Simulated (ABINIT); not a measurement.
# HfPbO3 (Pm-3m) in ABINIT: equation of state with r2SCAN

Aim: the equation of state of HfPbO3 with r2SCAN.

Program: ABINIT 10.8.3 (patched build). These are calculated values, not measurements. Logs are shortened: lines on timing, memory, paths and dates and some standing lists are left out, and cuts for length are marked. The log counts tension as positive stress, the text compression.

### Step 1. Starting point

Symmetry: Pm-3m, No. 221, cubic system. Conventional cell: a = 4.155 Å, b = 4.155 Å, c = 4.155 Å, α = 90.00°, β = 90.00°, γ = 90.00°. Around Pb (site symmetry m-3m) lie 12 O at 2.94 Å. Around Hf (site symmetry m-3m) lie 6 O at 2.08 Å. O (site symmetry 4/mmm) has 2 Hf at 2.08 Å as nearest neighbours.

The cell comes from a database or a generator and needn't be the stable form of this composition.

### Step 2. Equation of state, r2SCAN

Contents of run.abi:

```
ndtset 7
scalecart1 3*0.9795861087
scalecart2 3*0.9864848297
scalecart3 3*0.9932883884
scalecart4 3*1.0000000000
scalecart5 3*1.0066227096
scalecart6 3*1.0131594038
scalecart7 3*1.0196128224

pp_dirpath "./"
pseudos "Pb.GGA_PBE-JTH.xml, Hf.GGA_PBE-JTH.xml, O.GGA_PBE-JTH.xml"

acell 3*1.0
rprim
     7.8527210061     0.0000000000     0.0000000000
     0.0000000000     7.8527210061     0.0000000000
     0.0000000000     0.0000000000     7.8527210061
ntypat 3
znucl 82 72 8
natom 5
typat 1 2 3 3 3
xred
     0.0000000000     0.0000000000     0.0000000000
     0.5000000000     0.5000000000     0.5000000000
     0.5000000000     0.5000000000     0.0000000000
     0.5000000000     0.0000000000     0.5000000000
     0.0000000000     0.5000000000     0.5000000000

ecut 28.0
pawecutdg 50.0

kptopt 1
ngkpt 7 7 7
nshiftk 1
shiftk 0.0 0.0 0.0

ixc -497498
usekden 1
pawxcdev 0

nband 27
occopt 3
tsmear 0.00183747

nstep 100
tolvrs 1.0e-7

iomode 3
prtwf 0
prtden 0
prteig 0
prtebands 0
```

Potentials or basis: JTH PAW PBE v2.0.

Command:

```bash
$ mpirun --bind-to none -np 4 abinit run.abi > log 2>&1
```

run.abo:

```text
.Version 10.8.3 of ABINIT
 DATASET    1 : space group Pm -3 m (#221); Bravais cP (primitive cubic)
================================================================================
 Values of the parameters that define the memory need for DATASET  1.
     intxc =       0    ionmov =       0      iscf =      17    lmnmax =      18
     lnmax =       6     mgfft =      40  mpssoang =       3    mqgrid =    3001
     natom =       5  nloc_mem =       2    nspden =       1   nspinor =       1
    nsppol =       1      nsym =      48    n1xccc =       1    ntypat =       3
    occopt =       3   xclevel =       2
       mpw =        3242          nfft =       64000          nkpt =          20
Pmy_natom=         2
 PAW method is used; the additional fine FFT grid is defined by:
   mgfftf=        50    nfftf =    125000
================================================================================
================================================================================
[... 77 lines left out ...]
================================================================================
 Values of the parameters that define the memory need for DATASET  7.
     intxc =       0    ionmov =       0      iscf =      17    lmnmax =      18
     lnmax =       6     mgfft =      40  mpssoang =       3    mqgrid =    3001
     natom =       5  nloc_mem =       2    nspden =       1   nspinor =       1
    nsppol =       1      nsym =      48    n1xccc =       1    ntypat =       3
    occopt =       3   xclevel =       2
       mpw =        3659          nfft =       64000          nkpt =          20
Pmy_natom=         2
 PAW method is used; the additional fine FFT grid is defined by:
   mgfftf=        54    nfftf =    157464
================================================================================
================================================================================

--------------------------------------------------------------------------------
------------- Echo of variables that govern the present computation ------------
--------------------------------------------------------------------------------
 -outvars: echo values of preprocessed input variables --------
            acell      1.0000000000E+00  1.0000000000E+00  1.0000000000E+00 Bohr
              amu      2.07200000E+02  1.78490000E+02  1.59994000E+01
             ecut      2.80000000E+01 Hartree
              ixc     -497498
           jdtset        1    2    3    4    5    6    7
         kptrlatt        7    0    0      0    7    0      0    0    7
          kptrlen1     5.38469149E+01
          kptrlen2     5.42261310E+01
          kptrlen3     5.46001161E+01
          kptrlen4     5.49690470E+01
          kptrlen5     5.53330911E+01
          kptrlen6     5.56924069E+01
          kptrlen7     5.60471452E+01
            natom           5
            nband          27
           ndtset           7
            ngfft          40      40      40
          ngfftdg1         50      50      50
          ngfftdg2         50      50      50
          ngfftdg3         50      50      50
          ngfftdg4         50      50      50
          ngfftdg5         54      54      54
          ngfftdg6         54      54      54
          ngfftdg7         54      54      54
             nkpt          20
            nstep         100
             nsym          48
           ntypat           3
           occopt           3
        pawecutdg      5.00000000E+01 Hartree
         pawxcdev           0
           prtden           0
        prtebands           0
           prteig           0
          prtkden           1
            prtwf           0
            rprim1     7.6924164131E+00  0.0000000000E+00  0.0000000000E+00
                       0.0000000000E+00  7.6924164131E+00  0.0000000000E+00
                       0.0000000000E+00  0.0000000000E+00  7.6924164131E+00
            rprim2     7.7465901444E+00  0.0000000000E+00  0.0000000000E+00
                       0.0000000000E+00  7.7465901444E+00  0.0000000000E+00
                       0.0000000000E+00  0.0000000000E+00  7.7465901444E+00
            rprim3     7.8000165927E+00  0.0000000000E+00  0.0000000000E+00
                       0.0000000000E+00  7.8000165927E+00  0.0000000000E+00
                       0.0000000000E+00  0.0000000000E+00  7.8000165927E+00
            rprim4     7.8527210061E+00  0.0000000000E+00  0.0000000000E+00
                       0.0000000000E+00  7.8527210061E+00  0.0000000000E+00
                       0.0000000000E+00  0.0000000000E+00  7.8527210061E+00
            rprim5     7.9047272969E+00  0.0000000000E+00  0.0000000000E+00
                       0.0000000000E+00  7.9047272969E+00  0.0000000000E+00
                       0.0000000000E+00  0.0000000000E+00  7.9047272969E+00
            rprim6     7.9560581327E+00  0.0000000000E+00  0.0000000000E+00
                       0.0000000000E+00  7.9560581327E+00  0.0000000000E+00
                       0.0000000000E+00  0.0000000000E+00  7.9560581327E+00
            rprim7     8.0067350285E+00  0.0000000000E+00  0.0000000000E+00
                       0.0000000000E+00  8.0067350285E+00  0.0000000000E+00
                       0.0000000000E+00  0.0000000000E+00  8.0067350285E+00
          spgroup         221
           tolvrs      1.00000000E-07
           tsmear      1.83747000E-03 Hartree
            typat      1  2  3  3  3
          usekden           1
           useylm           1
           xangst1     0.0000000000E+00  0.0000000000E+00  0.0000000000E+00
                       2.0353257299E+00  2.0353257299E+00  2.0353257299E+00
                       2.0353257299E+00  2.0353257299E+00  0.0000000000E+00
                       2.0353257299E+00  0.0000000000E+00  2.0353257299E+00
                       0.0000000000E+00  2.0353257299E+00  2.0353257299E+00
           xangst2     0.0000000000E+00  0.0000000000E+00  0.0000000000E+00
                       2.0496594819E+00  2.0496594819E+00  2.0496594819E+00
                       2.0496594819E+00  2.0496594819E+00  0.0000000000E+00
                       2.0496594819E+00  0.0000000000E+00  2.0496594819E+00
                       0.0000000000E+00  2.0496594819E+00  2.0496594819E+00
           xangst3     0.0000000000E+00  0.0000000000E+00  0.0000000000E+00
                       2.0637955114E+00  2.0637955114E+00  2.0637955114E+00
                       2.0637955114E+00  2.0637955114E+00  0.0000000000E+00
                       2.0637955114E+00  0.0000000000E+00  2.0637955114E+00
                       0.0000000000E+00  2.0637955114E+00  2.0637955114E+00
           xangst4     0.0000000000E+00  0.0000000000E+00  0.0000000000E+00
                       2.0777404986E+00  2.0777404986E+00  2.0777404986E+00
[... 38 lines left out ...]
            xcart5     0.0000000000E+00  0.0000000000E+00  0.0000000000E+00
                       3.9523636484E+00  3.9523636484E+00  3.9523636484E+00
                       3.9523636484E+00  3.9523636484E+00  0.0000000000E+00
                       3.9523636484E+00  0.0000000000E+00  3.9523636484E+00
                       0.0000000000E+00  3.9523636484E+00  3.9523636484E+00
            xcart6     0.0000000000E+00  0.0000000000E+00  0.0000000000E+00
                       3.9780290664E+00  3.9780290664E+00  3.9780290664E+00
                       3.9780290664E+00  3.9780290664E+00  0.0000000000E+00
                       3.9780290664E+00  0.0000000000E+00  3.9780290664E+00
                       0.0000000000E+00  3.9780290664E+00  3.9780290664E+00
            xcart7     0.0000000000E+00  0.0000000000E+00  0.0000000000E+00
                       4.0033675143E+00  4.0033675143E+00  4.0033675143E+00
                       4.0033675143E+00  4.0033675143E+00  0.0000000000E+00
                       4.0033675143E+00  0.0000000000E+00  4.0033675143E+00
                       0.0000000000E+00  4.0033675143E+00  4.0033675143E+00
             xred      0.0000000000E+00  0.0000000000E+00  0.0000000000E+00
                       5.0000000000E-01  5.0000000000E-01  5.0000000000E-01
                       5.0000000000E-01  5.0000000000E-01  0.0000000000E+00
                       5.0000000000E-01  0.0000000000E+00  5.0000000000E-01
                       0.0000000000E+00  5.0000000000E-01  5.0000000000E-01
            znucl       82.00000   72.00000    8.00000

================================================================================

 chkinp: Checking input parameters for consistency, jdtset=   1.

 chkinp: Checking input parameters for consistency, jdtset=   2.
[... 36 lines left out ...]
 getcut: wavevector=  0.0000  0.0000  0.0000  ngfft=  50  50  50
         ecut(hartree)=     50.000   => boxcut(ratio)=   2.04201

--- Pseudopotential description ------------------------------------------------
- pspini: atom type   1  psp file is ./Pb.GGA_PBE-JTH.xml
 Pseudopotential format is: paw10
 basis_size (lnmax)=  6 (lmn_size= 18), orbitals=   0   0   1   1   2   2
 Spheres core radius: rc_sph= 2.40264019
 Shapefunction is BESSEL type: shapef(r,l)=aa(1,l)*jl(q(1,l)*r)+aa(2,l)*jl(q(2,l)*r)
 Radius for shape functions =  2.00872932
 Compensation charge density is not taken into account in XC energy/potential

- pspini: atom type   2  psp file is ./Hf.GGA_PBE-JTH.xml
 Pseudopotential format is: paw10
 basis_size (lnmax)=  6 (lmn_size= 18), orbitals=   0   0   1   1   2   2
 Spheres core radius: rc_sph= 2.41119446
 Shapefunction is SIN type: shapef(r)=[sin(pi*r/rshp)/(pi*r/rshp)]**2
 Radius for shape functions =  2.41119446
 Compensation charge density is not taken into account in XC energy/potential

- pspini: atom type   3  psp file is ./O.GGA_PBE-JTH.xml
 Pseudopotential format is: paw10
 basis_size (lnmax)=  4 (lmn_size=  8), orbitals=   0   0   1   1
 Spheres core radius: rc_sph= 1.41465230
 Shapefunction is SIN type: shapef(r)=[sin(pi*r/rshp)/(pi*r/rshp)]**2
 Radius for shape functions =  1.20231231
 Compensation charge density is not taken into account in XC energy/potential

   5.72657198E+03                                ecore*ucvol(ha*bohr**3)
--------------------------------------------------------------------------------

================================================================================

--- !BeginCycle
iteration_state: {dtset: 1, }
solver: {iscf: 17, nstep: 100, nline: 4, wfoptalg: 10, }
tolerances: {tolvrs: 1.00E-07, }
...
[... 1548 lines left out ...]
-Cartesian components of stress tensor (GPa)         [Pressure= -1.3133E+01 GPa]
- sigma(1 1)=  1.31325002E+01  sigma(3 2)=  0.00000000E+00
- sigma(2 2)=  1.31325002E+01  sigma(3 1)=  0.00000000E+00
- sigma(3 3)=  1.31325002E+01  sigma(2 1)=  0.00000000E+00

== END DATASET(S) ==============================================================
================================================================================

 -outvars: echo values of variables after computation  --------
            acell      1.0000000000E+00  1.0000000000E+00  1.0000000000E+00 Bohr
           etotal1    -6.5925802949E+01
           etotal2    -6.5927538359E+01
           etotal3    -6.5927925791E+01
           etotal4    -6.5927122162E+01
           etotal5    -6.5925309726E+01
           etotal6    -6.5922466543E+01
           etotal7    -6.5918771374E+01
            fcart1    -0.0000000000E+00 -0.0000000000E+00 -0.0000000000E+00
                      -0.0000000000E+00 -0.0000000000E+00 -0.0000000000E+00
                      -0.0000000000E+00 -0.0000000000E+00 -0.0000000000E+00
                      -0.0000000000E+00 -0.0000000000E+00 -0.0000000000E+00
                      -0.0000000000E+00 -0.0000000000E+00 -0.0000000000E+00
            fcart2    -0.0000000000E+00 -0.0000000000E+00 -0.0000000000E+00
                      -0.0000000000E+00 -0.0000000000E+00 -0.0000000000E+00
                      -0.0000000000E+00 -0.0000000000E+00 -0.0000000000E+00
                      -0.0000000000E+00 -0.0000000000E+00 -0.0000000000E+00
                      -0.0000000000E+00 -0.0000000000E+00 -0.0000000000E+00
[... 80 lines left out ...]
           xangst5     0.0000000000E+00  0.0000000000E+00  0.0000000000E+00
                       2.0915007705E+00  2.0915007705E+00  2.0915007705E+00
                       2.0915007705E+00  2.0915007705E+00  0.0000000000E+00
                       2.0915007705E+00  0.0000000000E+00  2.0915007705E+00
                       0.0000000000E+00  2.0915007705E+00  2.0915007705E+00
           xangst6     0.0000000000E+00  0.0000000000E+00  0.0000000000E+00
                       2.1050823248E+00  2.1050823248E+00  2.1050823248E+00
                       2.1050823248E+00  2.1050823248E+00  0.0000000000E+00
                       2.1050823248E+00  0.0000000000E+00  2.1050823248E+00
                       0.0000000000E+00  2.1050823248E+00  2.1050823248E+00
           xangst7     0.0000000000E+00  0.0000000000E+00  0.0000000000E+00
                       2.1184908540E+00  2.1184908540E+00  2.1184908540E+00
                       2.1184908540E+00  2.1184908540E+00  0.0000000000E+00
                       2.1184908540E+00  0.0000000000E+00  2.1184908540E+00
                       0.0000000000E+00  2.1184908540E+00  2.1184908540E+00
             xred      0.0000000000E+00  0.0000000000E+00  0.0000000000E+00
                       5.0000000000E-01  5.0000000000E-01  5.0000000000E-01
                       5.0000000000E-01  5.0000000000E-01  0.0000000000E+00
                       5.0000000000E-01  0.0000000000E+00  5.0000000000E-01
                       0.0000000000E+00  5.0000000000E-01  5.0000000000E-01
 Calculation completed.
```

Run time: 15 min. Hardware: 4 MPI ranks of Arm Neoverse V1, shared host; peak memory 0.88 GiB.

Results:

```yaml
Equilibrium_volume: 14.01 Å³/atom
Bulk_modulus: 179 GPa
Pressure_derivative_of_the_bulk_modulus: "4.0 (rough: it moves with the points fitted)"
```

Energy against volume, from the lowest point:
```tsv
volume (Å³/atom)	energy (meV/atom)
13.490	11.55
13.777	2.11
14.064	0.00
14.351	4.37
14.638	14.24
14.925	29.71
15.212	49.82
```

Caveat: pressures at fixed basis lie under the slope of the energies; the PAW data sets were made with another functional, which shifts forces and pressure a little. The run has no spin-orbit coupling, so splittings on Hf, Pb are missing.
